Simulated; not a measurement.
# BaCo2As2 (I4/mmm): further runs

Aim: see how the results for BaCo2As2 move with the level of theory and the settings. Levels: revPBE, BLYP, PBE. Tasks: relaxation of cell and atoms, single point.

Everything below comes from runs of the program. Logs are shortened: lines on timing, memory, paths and dates and some standing lists are left out, and cuts for length are marked.

## 1. The crystal as given

The structure is tetragonal, space group I4/mmm (No. 139). Conventional cell: a = 4.002 Å, b = 4.002 Å, c = 12.391 Å, α = 90.00°, β = 90.00°, γ = 90.00°. Around Ba (site symmetry 4/mmm) lie 8 As at 3.43 Å and 8 Co at 3.69 Å. As (site symmetry 4mm) has 4 Co at 2.31 Å as nearest neighbours. Co (site symmetry -4m2) is surrounded by 4 As at 2.31 Å.

The cell is a database's computed one.

## 2. Relaxation of cell and atoms, revPBE, collinear spin, ferromagnetic start

input.yaml

```yaml
crystal:
  lattice:
    - [-2.0009678431, 2.0009678431, 6.1956056272]
    - [2.0009678431, -2.0009678431, 6.1956056272]
    - [2.0009678431, 2.0009678431, -6.1956056272]
  atoms:
    - { symbol: Ba, position: [0.0, 0.0, 0.0] }
    - { symbol: As, position: [0.34291812, 0.34291812, 0.0] }
    - { symbol: As, position: [0.65708188, 0.65708188, 0.0] }
    - { symbol: Co, position: [0.25, 0.75, 0.5], spin: 2.0 }
    - { symbol: Co, position: [0.75, 0.25, 0.5], spin: 2.0 }
hamiltonian:
  xc: revpbe
  pseudopotentials: { kind: paw }
magnetization:
  spin_polarized: true
kpoints:
  mp_grid: { grid: [9, 9, 9] }
scf:
  occupations: { method: fermi_dirac, width: 0.05 }
output:
  forces: true
  stress: true
  write_density: true
  write_potential: true
  elf: true
  volumetric_format: npy
relax:
  f_tol: 0.01
  max_steps: 40
  cell: { stress_tol: 0.05 }
```

Potentials or basis: built-in PAW.

Command:

```bash
> dft run input.yaml --threads 2 --pin off --max-ram 5632MiB --backend cpu --events-out ev --progress --plain --runs-dir out
```

What it wrote:

```text
Warning: RAYON_NUM_THREADS=2 ignored (pool sized by the plan → 2); use --threads N
basis.fft_grid_basis auto: the FFT boxes are laid along the combinations [[1, -1, 0], [0, 1, 0], [1, 0, 1]] of the cell's own vectors, 5.660, 6.811 and 4.002 Å long. The dense box has 40×48×27 points. Along the cell's own vectors, as sized, it would have 48×48×48, 2.13 times as many. Of the 16 symmetry operations that the crystal satisfies within crystal.symmetry.tolerance (time reversal apart; of a slab, those that keep its plane) the dense box along the cell's own vectors carries 16, and the one as laid loses 14 of those. basis.fft_grid_basis: typed keeps the cell's own vectors: state it where this run's energies or levels are differenced outside the engine with another run's, or held beside a run that keeps those vectors. Those combinations have planes normal to reciprocal vector 3, as the cell's own vectors have. Each planar average written beside output.write_density, output.write_potential has a row for each plane of the box: 27. The volumetric files lie along those combinations, not along the cell's own vectors: a cube or XSF file states them, and fields.json those of NumPy files.
Engine: dft, x86_64-unknown-linux-gnu
Pseudopotentials: kind: paw
Pseudopotential: Ba, paw, valence charge 10, recommended cutoff 420 eV (normal), Ba.paw
Pseudopotential: As, paw, valence charge 15, recommended cutoff 420 eV (normal), As.paw
Pseudopotential: Co, paw, valence charge 17, recommended cutoff 420 eV (normal), Co.paw
Functional definition: revPBE
  parameter kappa = 1.245
  parameter beta = 0.06672455060314922
  exchange = pbe_x(kappa = kappa, mu = beta*pi^2/3)
  correlation = pbe_c(beta = beta)
Crystal: 5 atoms, lattice volume = 99.226 Å³
Basis set: ecut = 420 eV, 1953 PW (Γ), FFT grids on a1−a2, a2, a1+a3, exchange–correlation on 80×96×54 points (8 copies of the dense FFT grid, shifted against one another)
Bands: 47, of which v1, the nominal top of the filled ones, is band 37 counted from 1 (36 counted from 0)
Symmetry: 16 space group operations
Space group: I4/mmm (ITA 139), of the structure as read, at distance tolerance 4.6e-5 Å
Magnetic group: BNS 139.531 (UNI 1191), of the structure as read, at distance tolerance 4.6e-5 Å
k-points: 75 of 729
Non-local potential: Ba, projectors of the file, l = 0: 3, l = 1: 2, l = 2: 2, l = 3: 2
Non-local potential: As, projectors of the file, l = 0: 2, l = 1: 2, l = 2: 3, l = 3: 1
Non-local potential: Co, projectors of the file, l = 0: 3, l = 1: 2, l = 2: 3, l = 3: 1
PAW form: soft (Blöchl's): semilocal exchange-correlation on the pseudo side does not see the compensation charge
PAW frozen core: Ba, regenerated for the run's functional, and the local potential with it (the file was generated under x = pbe(κ = 0.804, μ = 0.2195149727645171), c = pbe(β = 0.06672455060314922))
PAW frozen core: As, regenerated for the run's functional, and the local potential with it (the file was generated under x = pbe(κ = 0.804, μ = 0.2195149727645171), c = pbe(β = 0.06672455060314922))
[... 129 lines left out ...]
  E_hartree    = 6573.533795
  E_xc         = -645.551647
  E_vxc        = -705.047425  (∫ρ·V_xc dr)
  E_paw        = -11955.672270  (= ΣΔE_a)
  E_vpaw       = -559.142561  (= ΣTr[D̂ρ^β])
  E_aug_tail   = 0.000210  (compensation charges beyond the density's cutoff)
  E_ewald      = -6920.933562
  E_core_change = -0.437688  (= ΣΔE_core)
  E_smearing   = -0.027363  (= −TS)
  E_closure    = 0.000000  (closes the sum)
  Σ components = -25939.288676   (vs F -25939.288676, Δ=0.00e0)
--- Forces (eV/Å), atoms counted from 1 ---
  atom   1  Ba     0.00000000     0.00000000     0.00000000
  atom   2  As     0.00000000     0.00000000     0.00061222
  atom   3  As     0.00000000     0.00000000    -0.00061222
  atom   4  Co    -0.00000000     0.00000000     0.00000000
  atom   5  Co    -0.00000000     0.00000000     0.00000000
  max |Σ_I F_I| component: 2.90e-18 eV/Å
--- Stress (GPa, compression-positive) ---
        0.017783       0.000000       0.000000
        0.000000       0.017783       0.000000
        0.000000      -0.000000       0.024739
  P = ⅓ Tr σ = 0.0201 GPa (0.201 kbar)
--- Band table (eV; the first three rows and the last of 150) ---
  k-point 0 ↑: bands = ["-82.6542", "-82.6474", "-46.0345", "-46.0345", "-45.9949", "-45.9949", "-45.6979", "-45.6896", "-23.0684", "-23.0684", "-23.0671", "-23.0671", "-23.0643", "-23.0625", "-23.0572", "-23.0570", "-23.0505", "-23.0487", "-15.6911", "-1.1586", "-0.7143", "-0.7143", "0.0343", "2.0001", "7.3632", "8.8158", "9.0206", "9.0206", "9.4785", "9.4785", "9.5119", "11.0767", "11.1408", "11.4830", "11.7394", "11.7394", "11.7458", "12.8142", "14.5379", "14.5379", "14.9502", "15.3614", "16.0790", "16.1418", "16.6300", "17.4237", "17.4237"]
  k-point 1 ↑: bands = ["-82.6538", "-82.6479", "-46.0351", "-46.0295", "-46.0001", "-45.9944", "-45.6974", "-45.6901", "-23.0686", "-23.0683", "-23.0675", "-23.0672", "-23.0639", "-23.0623", "-23.0572", "-23.0569", "-23.0504", "-23.0488", "-15.6779", "-1.0959", "-0.9197", "-0.7891", "0.3256", "1.9186", "7.5890", "8.7207", "8.8874", "9.0134", "9.0678", "9.5393", "9.6355", "11.0492", "11.1899", "11.3809", "11.3992", "11.5689", "12.0189", "12.8457", "13.6447", "14.6402", "14.7664", "15.9771", "16.3702", "16.6369", "16.8546", "17.1905", "17.6226"]
  k-point 2 ↑: bands = ["-82.6528", "-82.6489", "-46.0365", "-46.0167", "-46.0132", "-45.9933", "-45.6961", "-45.6912", "-23.0693", "-23.0686", "-23.0680", "-23.0674", "-23.0630", "-23.0620", "-23.0571", "-23.0566", "-23.0503", "-23.0492", "-15.6446", "-1.1793", "-0.9718", "-0.9484", "0.8355", "1.7637", "7.6120", "8.0971", "8.6370", "9.0961", "9.1990", "9.5622", "9.8472", "10.8471", "11.1290", "11.1789", "11.2161", "11.2604", "12.1102", "12.7248", "13.0532", "14.0873", "15.4978", "15.6476", "16.1637", "16.7210", "16.8218", "16.9612", "18.4215"]
  k-point 74 ↓: bands = ["-82.0359", "-82.0295", "-45.3618", "-45.3617", "-45.3236", "-45.3235", "-45.2256", "-45.2176", "-23.0694", "-23.0692", "-23.0677", "-23.0676", "-23.0625", "-23.0608", "-23.0594", "-23.0580", "-23.0501", "-23.0485", "-15.6760", "-1.3665", "-0.8299", "-0.6900", "0.8454", "1.4893", "8.0317", "8.5015", "9.1102", "9.2111", "9.4633", "9.6492", "10.3497", "11.3285", "11.7488", "11.7528", "12.1189", "12.3395", "12.3796", "12.8885", "13.6307", "14.2179", "14.5317", "15.6264", "16.7852", "16.8163", "16.8647", "17.4094", "17.5862"]
--- Relaxed structure (5 steps of the walk, 5 accepted, 1 SCFs on fresh bases) ---
  F+E_penalty+E_count = -25939.28867606 eV   max|allowed force component| = 6.122e-4 eV/Å   (the final SCF, on the basis selected at the relaxed cell)
  cell:  # Å, volume = 101.5049 Å³
    - [-2.002994032475092, 2.002994032475092, 6.325107374042772]
    - [2.002994032475092, -2.002994032475092, 6.325107374042772]
    - [2.002994032475092, 2.002994032475092, -6.325107374042772]
  atoms:
    - { symbol: Ba, position: [-5.599851186011613e-20, -5.599851186011607e-20, 6.662299136777866e-35] }
    - { symbol: As, position: [0.34611991251581264, 0.34611991251581264, 8.234577496235043e-36] }
    - { symbol: As, position: [0.6538800874841872, 0.6538800874841872, 1.8495565907398535e-35] }
    - { symbol: Co, position: [0.24999999999999994, 0.7500000000000001, 0.5000000000000001] }
    - { symbol: Co, position: [0.7500000000000001, 0.24999999999999994, 0.5000000000000001] }
```

v_z.tsv:

```text
# z_ang	v_es[eV]	v_tot_up[eV]	v_tot_dn[eV]
# format = dft-planar-average/11
# xc	revpbe
# density_cutoff_ev	1680
# datasets	Ba=:simpson_from_first_knot:soft:shift=319462	As=:simpson_from_first_knot:soft:shift=480056	Co=:simpson_from_first_knot:soft:shift=350449
# lattice	-2.002994032	2.002994032	6.325107374
# lattice	2.002994032	-2.002994032	6.325107374
# lattice	2.002994032	2.002994032	-6.325107374
# sites	5
# site	56	0.000000000	0.000000000	-0.000000000
# site	33	0.000000000	0.000000000	4.378491222
# site	33	0.000000000	0.000000000	8.271723526
# site	27	2.002994032	-0.000000000	3.162553687
# site	27	-0.000000000	2.002994032	3.162553687
0.000000	7.217458e0	-4.070545e0	-4.132087e0
0.256683	7.179845e0	-4.077754e0	-4.134760e0
0.513366	7.083789e0	-4.075828e0	-4.118335e0
0.770049	6.979277e0	-4.008652e0	-4.025939e0
1.026731	6.923095e0	-3.836508e0	-3.823784e0
1.283414	6.931611e0	-3.588451e0	-3.552644e0
[... 19 lines left out ...]
6.417071	7.083789e0	-4.075828e0	-4.118335e0
6.673754	7.179845e0	-4.077754e0	-4.134760e0
```

Wall time 66 s (2 threads of AMD EPYC 9R45 (Zen 5), shared host); peak memory 0.88 GiB.

What came out:

```
Free energy                            : -25939.2887 eV
Relaxed volume                         : 20.30 Å³/atom
Relaxed cell                           : a = 6.930 Å, b = 6.930 Å, c = 6.930 Å, α = 146.40°, β = 146.40°, γ = 48.25°
Space group after relaxing (to 0.05 Å) : I4/mmm (No. 139)
Energy gained by relaxing              : 9.9 meV/atom
Ionic steps                            : 6
Pressure after relaxing                : 0.0 GPa
Band gap on the k mesh                 : none (metal or under the smearing width)
Net moment                             : 1.07 μB per cell
Absolute moment                        : 1.19 μB per cell
Site moments                           : Ba +0.02; As -0.00; Co +0.52 μB
```

Step by step:
| step | energy change (eV) | largest force (eV/Å) | volume (Å³) |
| --- | --- | --- | --- |
| 1 | 0.0000 | 0.6630 | 99.23 |
| 2 | -0.0413 | 0.2597 | 100.79 |
| 3 | -0.0487 | 0.0092 | 101.38 |
| 4 | -0.0487 | 0.0055 | 101.65 |
| 5 | -0.0488 | 0.0008 | 101.50 |
| 6 | -0.0495 | 0.0006 | 101.50 |

Final structure:
```
CELL_PARAMETERS angstrom
-2.00299 2.00299 6.32511
2.00299 -2.00299 6.32511
2.00299 2.00299 -6.32511
ATOMIC_POSITIONS crystal
Ba 0.00000 0.00000 0.00000
As 0.34612 0.34612 0.00000
As 0.65388 0.65388 0.00000
Co 0.25000 0.75000 0.50000
Co 0.75000 0.25000 0.50000
```

Levels at points of the mesh, in eV from the Fermi level:
Spin up:
| k point | band 34 | band 35 | band 36 | band 37 | band 38 | band 39 | band 40 | band 41 |
| --- | --- | --- | --- | --- | --- | --- | --- | --- |
| (0.00, 0.00, 0.00) | -1.00 | -0.75 | -0.75 | -0.74 | 0.33 | 2.05 | 2.05 | 2.47 |
Spin down:
| k point | band 33 | band 34 | band 35 | band 36 | band 37 | band 38 | band 39 | band 40 |
| --- | --- | --- | --- | --- | --- | --- | --- | --- |
| (0.00, 0.00, 0.00) | -0.94 | -0.68 | -0.41 | -0.41 | 0.29 | 0.41 | 2.26 | 2.26 |

Caveat: the plane-wave basis is chosen anew once the cell has moved, so the energies of steps on either side of that aren't comparable; the PAW data sets come from PBE, with cores solved anew for the run's functional, which leaves a small shift of forces and pressure. Spin-orbit coupling is left out, which matters for the levels of Ba.

## 3. Relaxation of cell and atoms, BLYP, collinear spin, ferromagnetic start

input.yaml, as its differences from that of step 2:

```diff
@@ -12,3 +12,3 @@
 hamiltonian:
-  xc: revpbe
+  xc: blyp
   pseudopotentials: { kind: paw }
@@ -23,6 +23,2 @@
   stress: true
-  write_density: true
-  write_potential: true
-  elf: true
-  volumetric_format: npy
 relax:
```

Potentials or basis: built-in PAW.

Command:

```bash
> dft run input.yaml --threads 2 --pin off --max-ram 5632MiB --backend cpu --events-out ev --progress --plain --runs-dir out
```

Wall time 68 s (2 threads of AMD EPYC 9R45 (Zen 5), shared host); peak memory 0.88 GiB.

It converged, with:

```yaml
Free_energy: -25973.3443 eV
Relaxed_volume: 21.20 Å³/atom
Relaxed_cell: a = 7.022 Å, b = 7.022 Å, c = 7.022 Å, α = 146.33°, β = 146.33°, γ = 48.36°
Space_group_after_relaxing_to_0.05_Å: I4/mmm (No. 139)
Energy_gained_by_relaxing: 29.4 meV/atom
Ionic_steps: 7
Pressure_after_relaxing: 0.0 GPa
Net_moment: 1.11 μB per cell
Absolute_moment: 1.22 μB per cell
Site_moments: Ba +0.01; As -0.00; Co +0.54 μB
```

Step by step:
```tsv
step	energy change (eV)	largest force (eV/Å)	volume (Å³)
1	0.0000	0.8113	99.23
2	-0.1200	0.5069	105.46
3	-0.1434	0.0040	105.75
4	-0.1434	0.0008	105.87
5	-0.1469	0.0002	105.87
6	-0.1469	0.0000	106.01
7	-0.1469	0.0000	106.01
```

Final structure:
```yaml
crystal:
  lattice:
    - [-2.03395, 2.03395, 6.40600]
    - [2.03395, -2.03395, 6.40600]
    - [2.03395, 2.03395, -6.40600]
  atoms:
    - { symbol: Ba, position: [0.00000, 0.00000, 0.00000] }
    - { symbol: As, position: [0.34467, 0.34467, 0.00000] }
    - { symbol: As, position: [0.65533, 0.65533, 0.00000] }
    - { symbol: Co, position: [0.25000, 0.75000, 0.50000] }
    - { symbol: Co, position: [0.75000, 0.25000, 0.50000] }
```

Caveat: the plane-wave basis is chosen anew once the cell has moved, so the energies of steps on either side of that aren't comparable; the PAW data sets come from PBE, with cores solved anew for the run's functional, which leaves a small shift of forces and pressure.

## 4. Single point, PBE, collinear spin, ferromagnetic start

input.yaml, as its differences from that of step 3:

```diff
@@ -12,3 +12,3 @@
 hamiltonian:
-  xc: blyp
+  xc: pbe
   pseudopotentials: { kind: paw }
@@ -19,3 +19,3 @@
 scf:
-  occupations: { method: fermi_dirac, width: 0.05 }
+  occupations: { method: gaussian, width: 0.012 }
 output:
@@ -23,5 +23,6 @@
   stress: true
-relax:
-  f_tol: 0.01
-  max_steps: 40
-  cell: { stress_tol: 0.05 }
+  eigenvalues: true
+  write_density: true
+  write_potential: true
+  elf: true
+  volumetric_format: npy
```

Command:

```bash
> dft run input.yaml --threads 2 --pin off --max-ram 5632MiB --backend cpu --events-out ev --progress --plain --runs-dir out
```

Wall time 15 s (2 threads of AMD EPYC 9R45 (Zen 5), shared host); peak memory 0.83 GiB.

The run converged. Its results:

| Item | Value |
| --- | --- |
| Free energy | -25917.1969 eV |
| Pressure | 1.2 GPa |
| Largest force | 0.556 eV/Å |
| Band gap on the k mesh | none (metal or under the smearing width) |
| Net moment | 1.08 μB per cell |
| Absolute moment | 1.19 μB per cell |
| Site moments | Ba +0.01; As -0.00; Co +0.53 μB |

Forces on the atoms (eV/Å):
```
Ba   0.000  0.000  0.000
As   0.000  0.000  0.556
As   0.000  0.000 -0.556
Co   0.000  0.000  0.000
Co   0.000  0.000  0.000
```

Stress tensor (GPa, compression positive):
```
1.03 0.00 0.00
0.00 1.03 0.00
0.00 0.00 1.67
```

Levels at points of the mesh, in eV from the Fermi level:
Spin up:
```tsv
k point	band 34	band 35	band 36	band 37	band 38	band 39	band 40	band 41
(0.00, 0.00, 0.00)	-1.13	-0.85	-0.84	-0.84	0.29	2.17	2.17	2.79
```
Spin down:
```csv
k point,band 32,band 33,band 34,band 35,band 36,band 37,band 38,band 39,band 40,band 41
"(0.00, 0.00, 0.00)",-0.99,-0.92,-0.82,-0.50,-0.50,0.21,0.34,2.37,2.37,2.90
```

## 5. The runs side by side

```tsv
task	level	cell	smearing	gap on the mesh (eV)	pressure (GPa)	moment (μB)	relaxed volume (Å³/atom)
relaxation of cell and atoms	revPBE	relaxed	fermi-dirac 0.05 eV	none	0.0	1.07	20.30
relaxation of cell and atoms	BLYP	relaxed	fermi-dirac 0.05 eV	-	0.0	1.11	21.20
single point	PBE	as given	gaussian 0.012 eV	none	1.2	1.08	-
```

Alike in all rows: potentials or basis built-in PAW; spin collinear, ferromagnetic start; k mesh 9 × 9 × 9; cutoff (eV) 420.

Caveats: the plane-wave basis is chosen anew once the cell has moved, so the energies of steps on either side of that aren't comparable (some runs); the PAW data sets come from PBE, with cores solved anew for the run's functional, which leaves a small shift of forces and pressure (some runs).

Total energies depend on the potentials used, so only differences within one code and one set of settings carry meaning.
